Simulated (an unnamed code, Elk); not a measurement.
# Deep levels in YP

```xyz
2
Lattice="0.0000 2.8310 2.8310 2.8310 0.0000 2.8310 2.8310 2.8310 0.0000" Properties=species:S:1:pos:R:3 pbc="T T T"
Y     2.8310    2.8310    2.8310
P     0.0000    0.0000    0.0000
```

Atom numbers follow the list: Y1, P2.

The cell is COD entry 1537922, as deposited and not checked against the literature; nothing was relaxed.

Level of theory: DFT, PBE, all-electron APW+lo, Dirac cores, scalar-relativistic bands (Elk 11.2.3 with local patches).

Sampling and basis: a Γ-centred 10×10×10 k mesh, Fermi–Dirac smearing of 0.0544 eV, R·Kmax = 8 on the mean sphere radius, lmax = 10, no spin polarisation; Elk's stock basis has no local orbital for empty d or f shells, so empty levels can lie too high; the unnamed code's LAPW agrees with Elk's plain run of this crystal in finding no gap (where the two part, Elk's levels and gaps are left out).

Levels are Kohn–Sham eigenvalues in eV below the Fermi level. Cores are solved by the Dirac equation on point nuclei, without Breit or QED terms; the bands are scalar-relativistic. These are initial-state values: measured binding energies are usually larger (except deep s levels of the heaviest atoms), while splittings and shifts carry over better.

Y1 (sphere radius 2.60 bohr, 36.80 e inside): 1s 16854.4, 2s 2304.1, 2p1/2 2102.7, 2p3/2 2026.0, 3s 362.75, 3p1/2 288.67, 3p3/2 276.67, 3d3/2 146.36, 3d5/2 144.22
P2 (sphere radius 2.20 bohr, 13.42 e inside): 1s 2076.7, 2s 166.95, 2p1/2 118.03, 2p3/2 117.12

(1) What are the spin–orbit splittings of the core shells of Y1?

Shifts from these values (positive: deeper below the Fermi level) under changes of the run:

```
                 change  Y1 1s (eV)  Y1 3d5/2 (eV)  P2 1s (eV)  P2 2p3/2 (eV)
volume scaled by 0.9405       -0.38          -0.36           ?          -0.05
  volume scaled by 0.97       -0.18          -0.18       -0.04          -0.03
  volume scaled by 1.03       +0.17          +0.16       +0.04          +0.02
      functional revPBE           ?          +0.01       +0.45           0.00
```

(2) Fill in "Y1 1s (eV)" for the row "functional revPBE".

(3) Fill in "P2 1s (eV)" for the row "volume scaled by 0.9405".

Answers

(1) 2p 76.7 eV, 3p 12.0 eV, 3d 2.1 eV.

(2) +0.93.

(3) -0.09.

Wall times with 2 atoms in the input: unnamed code, 12 s, on one thread of Arm Neoverse V1 (where recorded). The unnamed code was a development build.
